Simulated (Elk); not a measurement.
## Ce under changes of volume

One of the cells (34.371 Å³/atom); the others are scaled copies at fixed shape and fractional positions:

```
CELL_PARAMETERS angstrom
0.00000 2.58060 2.58060
2.58060 0.00000 2.58060
2.58060 2.58060 0.00000
ATOMIC_POSITIONS crystal
Ce 0.00000 0.00000 0.00000
```

```yaml
Program: Elk 11.2.3 (patched build)
Functional: PBE
Potentials_or_basis: LAPW
rgkmax: 8.5
k_mesh: 9 × 9 × 9
Occupations: fermi-dirac, width 0.05 eV
Spin: collinear spin, ferromagnetic start
Seed_fields_in_the_spheres: "[1.0] a.u."
```

```csv
volume (Å³/atom),energy over the lowest point (meV/atom),moment (μB per cell)
32.309,0.00,0.00
32.996,22.05,0.35
33.684,45.11,0.64
34.371,67.52,0.79
35.058,89.85,0.90
35.746,111.91,1.00
36.433,?,?
```

What does the run at 36.433 Å³/atom give?

Energy over the lowest point 135.10 meV/atom; moment 1.09 μB per cell.

Worked out: A Birch-Murnaghan fit of order 3 (a polynomial in V^(-2/3)) to the other rows has no minimum within the range. It gives 133.11 meV/atom at 36.433 Å³/atom, against the run's 135.10. A parabola through the other rows of the moment, of slope -0.0756 μB per Å³/atom there, extrapolates to 0.97 μB, against the run's 1.09.

Energies are extrapolated to zero smearing.

Caveats: no other magnetic states were tried; the magnetic or orbital state may not be the lowest; some core charge leaks from the spheres.

Cost: 7 timed runs behind this (PBE equation of state) took 54 s to 2.7 min of wall time each (median 56 s), on 4 threads of Arm Neoverse N1. Launch command: `OMP_NUM_THREADS=4 elk`. The hosts were shared with other jobs, which can slow a run.
